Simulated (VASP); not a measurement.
A run of VASP 6.6.1:

The input INCAR:

```
SYSTEM = ScAs
  PREC = Accurate
  ENCUT = 520
  EDIFF = 1E-6
  ISMEAR = 0
  SIGMA = 0.1
  LREAL = .FALSE.
  LASPH = .TRUE.
  NELM = 100
  ALGO = Fast
  ISIF = 2
  LWAVE = .FALSE.
  LCHARG = .TRUE.
  GGA = PS
  LELF = .TRUE.
  LVHAR = .TRUE.
  NBANDS = 15
```

KPOINTS

```
regular mesh
0
G
  12 12 12
  0 0 0
```

Contents of POSCAR:

```
ScAs
1.0
   -0.1097400000      2.8012506750      2.7744466800
    2.8012506750     -0.1097400000      2.7744466800
    2.6915106750      2.6915106750      0.0000000000
Sc As
1 1
Direct
   -0.0644347349      0.0644347349      0.0000000000
    0.5644347349      0.4355652651      0.5000000000
```

Potentials or basis: VASP PAW PBE potentials, release 64 (Sc_sv, As).

Command:

```sh
$ cat potpaw_PBE.64/Sc_sv/POTCAR potpaw_PBE.64/As/POTCAR > POTCAR
$ mpirun -np 1 vasp_std > vasp.out
```

Hardware: 1 thread of AMD EPYC 9R45 (Zen 5) (shared host).

**Question.** How long does it take, and how much memory?

**Answer.** Run time: 120 s on 1 thread of AMD EPYC 9R45 (Zen 5), on a shared host, peak memory 0.28 GiB. Counts: scf iterations 15, k points 280.
